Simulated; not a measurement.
## SrNbO3: pressure against volume

SrNbO3, Pm-3m, a = 4.062 Å. The structure is a Materials Project entry; whether it is the stable form wasn't checked. The program: PBE, PAW, 420 eV, Γ-centred 10×10×10 mesh on 5 atoms, Gaussian smearing 0.10 eV; no spin polarisation. Symmetry fixes shape and atoms, so the cell is only scaled; pressure is positive in compression.

```
V (Å³/atom) P (GPa)
     11.796    29.31
     12.199        ?
     12.601    12.26
     13.003     5.61
     13.405    -0.03
     13.807    -4.83
     14.209    -8.90
     14.745   -13.39
```

Q: Take V0 = 13.405 Å³/atom, count pressures from its P0 = -0.03 GPa, fit the third-order Birch–Murnaghan form to the other rows, and predict the missing pressure.

A: With the Eulerian strain f = ½[(V0/V)^(2/3) − 1] and y = (P − P0)/[3f(1 + 2f)^(5/2)], the form is the line y = B0 + 1.5 B0 (B0′ − 4) f. Rows (f, y): 0.04449, 177.6; 0.02105, 175.6; 0.01025, 174.3; -0.00975, 172.4; -0.01904, 171.1; -0.03077, 169.6. Means f = 0.002705, y = 173.43; Σ(Δf)² = 0.003888, ΣΔfΔy = 0.4123; the slope is their ratio. y = 173.1 + 106.0 f GPa, so B0 = 173.1 GPa and B0′ = 4 + 2 × (106.0)/(3 × 173.1) = 4.41. At V = 12.199, f = 0.03243, y = 176.54 and P = 20.07 GPa. The run gave 20.08 GPa, so the fit is 0.01 GPa too low, within the rms miss on the fitted rows (0.02 GPa).

Spin polarisation was left out, and a magnetic state may lie lower.

Symmetry holds off the tilts and polar distortions that many cubic perovskites undergo.

Wall time of the runs with 5 atoms in the input, where recorded: PBE single point (7 runs), 4.2 to 5 s each; PBE cell relaxation, 20 s. They ran on one thread of Arm Neoverse V2. Launch command: `dft run input.yaml --threads 1 --pin off --max-ram 2560MiB --backend cpu --events-out ev --progress --plain --runs-dir out`. The times give a sense of scale, and aren't a controlled comparison. The hosts were shared with other jobs. The program was a development build.
